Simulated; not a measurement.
# TiS: equation of state

The task here is to estimate one member of a computed series from the others.

Program: an electronic-structure code. Level of theory: DFT PBEsol, scalar-relativistic. These are calculated values, not measurements.

## The system as given

Symmetry: P-6m2, No. 187, hexagonal system. The conventional cell has a = 3.267 Å, b = 3.267 Å, c = 3.217 Å, α = 90.00°, β = 90.00°, γ = 120.00°. Ti (site symmetry -6m2) has 6 S at 2.48 Å as nearest neighbours. Around S (site symmetry -6m2) lie 6 Ti at 2.48 Å.

Structure file:

```xyz
2
Lattice="3.2672 0.0000 0.0000 -1.6336 2.8295 0.0000 0.0000 0.0000 3.2171" Properties=species:S:1:pos:R:3 pbc="T T T"
Ti    1.6336    0.9432    0.0000
S     0.0000    0.0000    1.6085
```

Structure from a Materials Project entry, not relaxed further.

Atoms are numbered in the order of the input: Ti1, S2.

The first run:

Contents of input.yaml:

```yaml
crystal:
  lattice:
    - [3.2010424719, 0.0, 0.0]
    - [-1.600521236, 2.7721840993, 0.0]
    - [0.0, 0.0, 3.1519480118]
  atoms:
    - { symbol: Ti, position: [0.6666666667, 0.3333333333, 0.0] }
    - { symbol: S, position: [0.0, 0.0, 0.5] }
kpoints:
  mp_grid: { grid: [13, 13, 11] }
scf:
  occupations: { method: fermi_dirac, width: 0.05 }
hamiltonian:
  xc: pbesol
  pseudopotentials: { kind: all_electron, lapw: { basis_error: 0.00025 } }
output:
  forces: true
  stress: true
  eigenvalues: true
```

On the command line:

```bash
dft run input.yaml --threads 1 --pin off --max-ram 2048MiB --backend cpu --events-out ev --progress --plain --runs-dir out
```

Steps of the session up to this table: Volume × 0.9405, LAPW; Volume × 0.9405, PAW; Volume × 0.9405, crystal datasets; Volume × 0.98, LAPW; Volume × 0.98, PAW; Volume × 1.02, LAPW; Volume × 1.02, PAW; Volume × 1.06, LAPW; Volume × 1.06, PAW; Volume × 1.06, crystal datasets.

One table of the session follows, with a row left open; its other results are not shown here.

| method | volume (Å³/atom) | pressure (GPa) |
| --- | --- | --- |
| LAPW | 13.985 | 3.95 |
| LAPW | 14.572 | -2.68 |
| LAPW | 14.870 | -5.53 |
| LAPW | 15.167 | -8.06 |
| LAPW | 15.762 | -12.36 |
| PAW | 13.985 | 3.94 |
| PAW | 14.572 | -2.70 |
| PAW | 14.870 | -5.54 |
| PAW | 15.167 | -8.08 |
| PAW | 15.762 | ? |
| crystal datasets | 13.985 | 3.95 |
| crystal datasets | 14.870 | -5.53 |
| crystal datasets | 15.762 | -12.36 |

Q: Estimate the row for PAW, 15.762 from the others.

The run gave: pressure (GPa): -12.37. In the column «pressure (GPa)» it is the lowest.

Caveats from the session: Shape and positions are held, so a fully relaxed modulus can be lower. Warnings in the runs' records: crystal datasets made.

Cost: 13 timed runs behind this (inputs of 2 atoms) took 3.9 to 27 s of wall time each (median 15 s), on one thread of Intel Xeon Platinum 8488C (Sapphire Rapids). The hosts were shared with other jobs. The program was a development build.
